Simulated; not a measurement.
## How much do the gradients of SrH₄O₃ depend on the method?

Cell: a Materials Project structure (computed, not necessarily an observed phase), taken as it stands.

```cif
data_SrH4O3
_symmetry_space_group_name_H-M 'P2_1'
_symmetry_Int_Tables_number 4
_cell_length_a 3.6641
_cell_length_b 6.6215
_cell_length_c 6.1227
_cell_angle_alpha 90.000
_cell_angle_beta 90.024
_cell_angle_gamma 90.000
loop_
_atom_site_label
_atom_site_type_symbol
_atom_site_symmetry_multiplicity
_atom_site_Wyckoff_symbol
_atom_site_fract_x
_atom_site_fract_y
_atom_site_fract_z
Sr Sr 2 a 0.9991 0.7510 0.3701
H3 H 2 a 0.7881 0.8276 0.8785
H4 H 2 a 0.2071 0.8287 0.8786
H7 H 2 a 0.4946 0.5976 0.0308
H9 H 2 a 0.5013 0.6017 0.7052
O11 O 2 a 0.9974 0.8759 0.7862
O13 O 2 a 0.4983 0.7418 0.0568
O15 O 2 a 0.4999 0.5353 0.5643
```

One atom of each set is listed.

First run. All values are calculated (DFT, PBE, plane waves and PAW, scalar-relativistic, 420 eV cutoff, Γ-centred 7×4×4 k-points, Fermi–Dirac smearing 0.02 eV), not measured.

```tsv
site	V_zz (10²¹ V/m²)	η
Sr	4.05	0.77
H3	2.61	0.11
H4	2.64	0.11
H7	4.43	0.02
H9	4.47	0.00
O11	-10.58	0.79
O13	12.57	0.14
O15	12.69	0.08
```

Second run. The same atoms and settings, except that spin–orbit coupling is included (fully relativistic PAW files).

(1) What does the second run give?

## Answers

(1) 

| site | V_zz | η | change of V_zz |
| --- | --- | --- | --- |
| Sr | 4.05 | 0.77 | 0.00 |
| H3 | 2.61 | 0.11 | 0.00 |
| H4 | 2.64 | 0.11 | 0.00 |
| H7 | 4.43 | 0.02 | 0.00 |
| H9 | 4.47 | 0.00 | 0.00 |
| O11 | -10.58 | 0.79 | 0.00 |
| O13 | 12.57 | 0.14 | 0.00 |
| O15 | 12.69 | 0.08 | 0.00 |

No V_zz moves by more than 0.01.

The largest force is 0.4 eV/Å, so the atoms aren't at the calculated equilibrium and relaxing them would move these values. The lattice is static: at room temperature water may turn and average the couplings of its hydrogen.

Of two timed runs behind this (inputs of 16 atoms), the shorter took 49 s of wall time and the longer 6 min, on one thread of Arm Neoverse V1. Launch command: `dft run input.yaml --threads 1 --pin off --max-ram 2560MiB --backend cpu --events-out ev --progress --plain --runs-dir out`. The hosts were shared with other jobs. The program was a development build.
